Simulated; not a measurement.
**CaPd5: all-electron results**

```
Ca Pd
1.0
     5.14700    0.00000    0.00000
    -2.57350    4.45743    0.00000
     0.00000    0.00000    4.22400
Ca Pd
1 5
Direct
  0.00000 0.00000 0.00000
  0.50000 0.00000 0.50000
  0.50000 0.50000 0.50000
  0.00000 0.50000 0.50000
  0.33333 0.66667 0.00000
  0.66667 0.33333 0.00000
```

Atom numbers follow the list: Ca1, Pd2, Pd3, Pd4, Pd5, Pd6.

The cell comes from COD entry 1527060, which wasn't checked; take it as a given geometry.

Spin polarisation is left out, and whether a magnetic state lies lower isn't shown here.

All numbers are computed: DFT, PBE, all-electron LAPW, scalar-relativistic; DFT, PBE, PAW with the program's default frozen-core files, scalar-relativistic.

For LAPW: a Γ-centred 7×7×7 k mesh, Fermi–Dirac smearing of 0.05 eV, basis error target 1 meV/atom, no spin polarisation. PAW takes a cutoff of 420 eV at this cell. The runs share mesh, smearing and spin set-up. Values come from LAPW unless marked.

```json
{"Pressure at this cell": "21.8 GPa", "Band gap": "none: bands cross the Fermi level, a metal", "Stress xx, yy, zz (compression positive)": "19.52, 19.52, 26.22 GPa", "Density of states at the Fermi level (0.2 eV bin)": "6.07 states/eV per cell", "Löwdin charges (with 3.33 e of the cell spilling out of the atomic basis, so their sizes and signs hang on that basis)": "Ca1 0.58, Pd2 0.58, Pd5 0.50 e", "Bader charges (from the PAW run)": "Ca1 +1.39, Pd2 -0.26, Pd5 -0.31 e", "Volume per atom": "16.15 Å³"}
```

Time and hardware: of two timed runs behind this (inputs of 6 atoms), the shorter took 24 s of wall time and the longer 93 s, on 2 threads (processor not recorded). The program was a development build.
